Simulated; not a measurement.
**LaSi3Pt: elastic constants**

The task, for LaSi3Pt: get the elastic tensor.

Method: DFT PBE, scalar-relativistic, plane waves, PAW.

1 further run of the same task is left out (set aside as unsound or not needed).

## (1) The starting structure

The structure is tetragonal, space group I4mm (No. 107). Conventional cell: a = 4.382 Å, b = 4.382 Å, c = 9.658 Å, α = 90.00°, β = 90.00°, γ = 90.00°. La (site symmetry 4mm) has 12 Si at 3.18 to 3.34 Å and 5 Pt at 3.39 to 3.41 Å as nearest neighbours. Si (site symmetry 2mm) is surrounded by 2 Pt at 2.45 Å and 2 Si at 2.55 Å and 4 La at 3.18 to 3.34 Å. Around Si (site symmetry 4mm) lie 1 Pt at 2.45 Å and 4 Si at 2.55 Å and 4 La at 3.26 Å. Around Pt (site symmetry 4mm) lie 5 Si at 2.45 Å.

As a file:

```cif
data_structure
_symmetry_space_group_name_H-M 'P 1'
_symmetry_Int_Tables_number 1
_cell_length_a 5.7378
_cell_length_b 5.7378
_cell_length_c 5.7378
_cell_angle_alpha 135.103
_cell_angle_beta 135.103
_cell_angle_gamma 65.370
_cell_volume 92.73
loop_
_atom_site_label
_atom_site_type_symbol
_atom_site_fract_x
_atom_site_fract_y
_atom_site_fract_z
_atom_site_occupancy
La1 La 0.60270 0.60270 0.00000 1
Si1 Si 0.86398 0.36398 0.50000 1
Si2 Si 0.36398 0.86398 0.50000 1
Si3 Si 0.99810 0.99810 0.00000 1
Pt1 Pt 0.25134 0.25134 0.00000 1
```

It is the result of an earlier relaxation at this level (volume 18.55 Å³/atom; gap on the mesh: none (metal)).

## (2) Elastic constants, atoms relaxed

input.yaml reads:

```yaml
crystal:
  lattice:
    - [-2.1909872401, 2.1909872401, 4.8291927617]
    - [2.1909872401, -2.1909872401, 4.8291927617]
    - [2.1909872401, 2.1909872401, -4.8291927617]
  atoms:
    - { symbol: La, position: [0.6027023494, 0.6027023494, 0.0] }
    - { symbol: Si, position: [0.8639802876, 0.3639802876, 0.5] }
    - { symbol: Si, position: [0.3639802876, 0.8639802876, 0.5] }
    - { symbol: Si, position: [-0.0019017789, -0.0019017789, 0.0] }
    - { symbol: Pt, position: [0.2513368443, 0.2513368443, 0.0] }
basis:
  ecutwfc: 420
kpoints:
  mp_grid: { grid: [6, 6, 6] }
hamiltonian:
  xc: pbe
scf:
  occupations: { method: fermi_dirac, width: 0.15 }
output:
  forces: true
  stress: true
  eigenvalues: true
elastic:
  mode: relaxed_ion
  amplitude: 0.005
  stencil: two_point
```

On the command line:

```sh
dft run input.yaml --threads 1 --pin off --max-ram 2560MiB --backend cpu --events-out ev --progress --plain --runs-dir out
```

What does the calculation give? Wanted: C11, C12, C44; C33, C13, C66; B, G, E; Poisson ratio; Debye temperature.

As calculated:

| quantity | value |
| --- | --- |
| C11, C12, C44 (relaxed-ion) | 182, 79, 65 GPa |
| C33, C13, C66 (relaxed-ion) | 192, 84, 52 GPa |
| B, G, E (Hill) (relaxed-ion) | 116, 57, 147 GPa |
| Poisson ratio (relaxed-ion) | 0.29 |
| Debye temperature | 346 K |

In words: It is stable against strain: the least eigenvalue of C is 52 GPa. By Pugh's rule of thumb B/G = 2.05 (over 1.75) points to a ductile solid; Young's modulus ranges from about 133 to 158 GPa with direction. Against the measured Debye temperature of LaSi3Pt, 344 K (powder; “Investigations of the superconducting states of noncentrosymmetric LaPdSi3 and LaPtSi3”, 2014, arxiv:1402.4961), the calculated 346 K is off by +0.5 %. The runs treat La, Pt without spin-orbit coupling.

**Sources of the measured values.**

Powder diffraction on polycrystalline material gives the cell. Rietveld refinement of X-ray data yields $a = 4.3467$ Å and $c = 9.6335$ Å [2]. A second study, which fitted both X-ray and neutron patterns, puts the room-temperature cell edges at 4.3474(2) Å for $a$ and 9.6368(6) Å for $c$, with a few impurity peaks present [1]. The two cells differ by 0.0007 Å in $a$ and 0.0033 Å in $c$, which is less than 0.1 % in either direction.

Specific heat, measured on an arc-melted and annealed polycrystal, shows a bulk superconducting transition at $T_c = 1.52(6)$ K [1]. A fit of $\gamma T + \beta T^3$ to the zero-field data above $T_c$ gives $\gamma = 4.41(4)$ mJ/(mol K$^2$) per formula unit and a Debye temperature of 344(2) K [1]. The latter reflects the low-temperature $T^3$ term, counted over all five atoms of the formula unit, and is not an average over the whole phonon spectrum. The authors find their data compatible with weakly coupled, fully gapped superconductivity [1].

Relative to a static band calculation, thermal expansion slightly enlarges the room-temperature cell, while electron-phonon coupling, estimated at $\lambda \sim 0.47$ [1], raises $\gamma$ by nearly half over its bare value.

Sources

[1] "Investigations of the superconducting states of noncentrosymmetric LaPdSi3 and LaPtSi3" (2014, arXiv:1402.4961)
[2] "Magnetic properties of EuPtSi$_3$ single crystals" (2009, arXiv:0910.3517)

“Investigations of the superconducting states of noncentrosymmetric LaPdSi3 and LaPtSi3”, 2014, arxiv:1402.4961 reports, for a powder of LaSi3Pt: debye temperature 344 ± 2 K.

Wall times with 5 atoms in the input: PBE cell relaxation (2 runs), 86 s to 2 min each; PBE elastic-constant run, 18 min. They ran on one thread of Intel Xeon at 2.5 GHz (Skylake/Cascade Lake). Each time covers all that its run computed. The hosts were shared, and the program was a development build.
